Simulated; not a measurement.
SiO2: moving O off its site

SiO2, P4_2/mnm, a = 4.185 Å, c = 2.669 Å. This isn't the usual stable structure of the compound. The program: r2SCAN, PAW, 500 eV, Γ-centred 6×6×8 mesh on 6 atoms, Gaussian smearing 0.05 eV; no spin polarisation.

```xyz
6
Lattice="4.1854 0.0000 0.0000 0.0000 4.1854 0.0000 0.0000 0.0000 2.6687" Properties=species:S:1:pos:R:3 pbc="T T T"
Si    2.0927    2.0927    1.3344
Si    0.0000    0.0000    0.0000
O     2.9042    2.9042    0.0000
O     0.8115    3.3739    1.3344
O     1.2812    1.2812    0.0000
O     3.3739    0.8115    1.3344
```

Atom 3 (O) moves by x along the unit vector (-0.707, -0.707, 0.000), with its periodic images; all else is held. y is the free energy of the cell over the start, F the force along the path summed over the moved atoms.

```
  x (Å) y (meV) F (eV/Å)
-0.2000        ?         ?
-0.1333    306.3      4.71
-0.0667     75.1      2.27
 0.0000      0.0      0.00
 0.0333     18.6     -1.11
 0.0667     74.4     -2.23
 0.1000    167.4     -3.36
 0.1333    298.3     -4.51
 0.1667    468.5     -5.69
 0.2000    678.0     -6.90
```

Fit y = c2 x² + c3 x³ + c4 x⁴ to the energies of the other rows, give the force constant, and predict energy and force of the missing row.

Least squares on the rows shown. y = 16788 x² − 1683.6 x³ + 12499 x⁴. The force constant is 2 c2 = 33.6 eV/Å² (for all images moving together, not for a lone atom). The force −dy/dx at the missing row is 7.32 eV/Å (computed 7.51). At x = -0.2000 the fit asked for gives 705.0 meV. The run gave 711.5 meV, so the fit is 6.5 meV too low, a small miss on the scale of the series. The form still works here, 20 % of the fitted range beyond its end.

Time and hardware: 10 of the runs behind this (r2SCAN single point; inputs of 6 atoms) took 4.7 to 9.7 s of wall time each (median 6.8 s), on 1 to 2 threads of Intel Xeon 6975P-C (Granite Rapids) or virtual AMD Turin (Zen 5). Launch command of the longest: `dft run input.yaml --threads 1 --pin off --max-ram 2560MiB --backend cpu --events-out ev --progress --plain --runs-dir out`. The hosts were shared with other jobs. The program was a development build.
